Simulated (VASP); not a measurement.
# GaAs (Pmm2) in VASP: notebook, part 3 of 3

VASP 6.6.1. Earlier steps stand in the parts before.

### Step 6. Single point, PBEsol

Contents of INCAR:

```
SYSTEM = GaAs
PREC = Accurate ; ENCUT = 900
EDIFF = 1E-6 ; ISMEAR = 0
SIGMA = 0.05 ; LREAL = .FALSE.
LASPH = .TRUE. ; NELM = 100
ALGO = Normal ; ISIF = 2
LWAVE = .FALSE. ; LCHARG = .FALSE.
GGA = PS ; NBANDS = 16
ADDGRID = .FALSE.
```

Contents of KPOINTS:

```
Automatic mesh
0
G
  9 5 8
  0 0 0
```

Contents of POSCAR:

```
GaAs
1.0
    2.6750630000      0.0000000000      0.0000000000
    0.0000000000      5.2694780000      0.0000000000
    0.0000000000      0.0000000000      2.8221000000
As Ga
1 1
Direct
    0.0000000000      0.0000000000      0.0006130000
    0.0000000000      0.5000000000      0.6493870000
```

Potentials or basis: VASP PAW PBE potentials, release 64 (As, Ga_h).

The run is started by

```console
$ cat potpaw_PBE.64/As/POTCAR potpaw_PBE.64/Ga_h/POTCAR > POTCAR
$ mpirun -np 1 vasp_std > vasp.out
```

Wall time 32 s (1 thread of Intel Xeon 6975P-C (Granite Rapids), shared host); peak memory 0.27 GiB.

The run converged, but some of its settings lie outside the range that counts as converged, so its numbers aren't taken as properties of the crystal.

Results:

| Item | Value |
| --- | --- |
| Free energy | -8.2612 eV |
| Pressure | -3.5 GPa |
| Largest force | 0.086 eV/Å |
| Band gap on the k mesh | none (metal or under the smearing width) |

Caveat: the PAW data sets were made with another functional, which shifts forces and pressure a little.

### Step 7. For comparison

An earlier run on the cell as given: functional PBE; potentials or basis VASP PAW PBE potentials, release 64 (As, Ga_d); cutoff 520 eV; k mesh 10 × 5 × 9; occupations fermi-dirac, width 0.05 eV; no spin polarisation.

- Pressure: 0.1 GPa
- Largest force: 0.059 eV/Å
- Band gap on the k mesh: none (metal or under the smearing width)
